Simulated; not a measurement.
**NbP$_{2}$: dependence on the functional**

Method: plane-wave DFT with PAW. The atoms stay where they are, in a cell that isn't relaxed at these levels; pressure is positive in compression.

```cif
data_structure
_symmetry_space_group_name_H-M 'P 1'
_symmetry_Int_Tables_number 1
_cell_length_a 4.7411
_cell_length_b 4.7411
_cell_length_c 7.5777
_cell_angle_alpha 117.096
_cell_angle_beta 117.096
_cell_angle_gamma 40.781
_cell_volume 97.24
loop_
_atom_site_label
_atom_site_type_symbol
_atom_site_fract_x
_atom_site_fract_y
_atom_site_fract_z
_atom_site_occupancy
Nb1 Nb 0.84015 0.84015 0.79883 1
Nb2 Nb 0.15985 0.15985 0.20117 1
P1 P 0.59729 0.59729 0.90152 1
P2 P 0.40271 0.40271 0.09848 1
P3 P 0.13268 0.13268 0.52639 1
P4 P 0.86732 0.86732 0.47361 1
```

```
occupation rule : Gaussian smearing, 0.1 eV
spin treatment  : unpolarised
```

| functional | mesh | cutoff (eV) | gap on mesh (eV) | P (GPa) | largest force (eV/Å) |
| --- | --- | --- | --- | --- | --- |
| r2SCAN | 12×12×6 | 500 | metal | -1.2 | 0.102 |
| LDA | 12×12×6 | 420 | metal | -7.9 | 0.315 |
| PBE | 12×12×6 | 420 | metal | -0.7 | 0.225 |
| PBEsol | 12×12×6 | 420 | metal | -5.5 | 0.319 |

Rough cost on one shared core, as a multiple of the first run's: LDA 0.4, PBE 0.6, PBEsol 0.5.

Cost: 4 runs of about 3.5 core-minutes in all, on Oxide Virtual Turin-like Processor (Zen 5) (shared hosts).